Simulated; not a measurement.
# AlClO: frozen-core PAW against all-electron methods

```xyz
6
Lattice="3.6100 0.0000 0.0000 0.0000 3.6200 0.0000 0.0000 0.0000 7.6700" Properties=species:S:1:pos:R:3 pbc="T T T"
Al    0.0000    1.8100    0.5369
Al    1.8050    0.0000    7.1331
Cl    1.8050    1.8100    2.3010
Cl    0.0000    0.0000    5.3690
O     1.8050    1.8100    7.2098
O     0.0000    0.0000    0.4602
```

Atom numbers follow the list: Al1, Al2, Cl3, Cl4, O5, O6.

The cell comes from COD entry 9009194, which wasn't checked; take it as a given geometry.

Methods: DFT, PBE, PAW with the program's default frozen-core files, scalar-relativistic; DFT, PBE, all-electron LAPW, scalar-relativistic.

For PAW: a Γ-centred 7×7×4 k mesh, Fermi–Dirac smearing of 0.03 eV, cutoff 420 eV, no spin polarisation. LAPW targets a basis error of 0.5 meV/atom. The runs share mesh, smearing and spin set-up. Plane-wave (PAW) pressures include the program's estimate of the Pulay term.

Stress and pressure are positive in compression.

Levels count from the top of the valence band.

PAW results:

| quantity | PAW |
| --- | --- |
| pressure (GPa) | -2.29 |
| stress xx (GPa) | -13.85 |
| stress yy (GPa) | 5.54 |
| stress zz (GPa) | 1.43 |
| force on Al1, z (eV/Å) | 2.829 |
| force on Cl3, z (eV/Å) | -0.427 |
| force on O5, z (eV/Å) | 0.565 |
| band gap (eV) | 3.494 |
| highest filled level at T (eV) | -0.689 |
| lowest empty level at T (eV) | 5.391 |
| highest filled level at Y (eV) | -0.871 |
| lowest empty level at Y (eV) | 5.374 |
| highest filled level at X (eV) | -0.061 |
| lowest empty level at X (eV) | 5.616 |

Task: What does all-electron LAPW give for the same quantities?

Result: 
```
                      quantity    LAPW
                pressure (GPa)   -2.25
               stress xx (GPa)  -13.83
               stress yy (GPa)    5.63
               stress zz (GPa)    1.46
        force on Al1, z (eV/Å)   2.828
        force on Cl3, z (eV/Å)  -0.424
         force on O5, z (eV/Å)   0.563
                 band gap (eV)   3.509
highest filled level at T (eV)  -0.688
  lowest empty level at T (eV)   5.408
highest filled level at Y (eV)  -0.872
  lowest empty level at Y (eV)   5.385
highest filled level at X (eV)  -0.061
  lowest empty level at X (eV)   5.622
```

Of two timed runs behind this (inputs of 6 atoms), the shorter needed 70 s of wall time and the longer 1.7 min, on 2 threads (processor not recorded). The program was a development build.
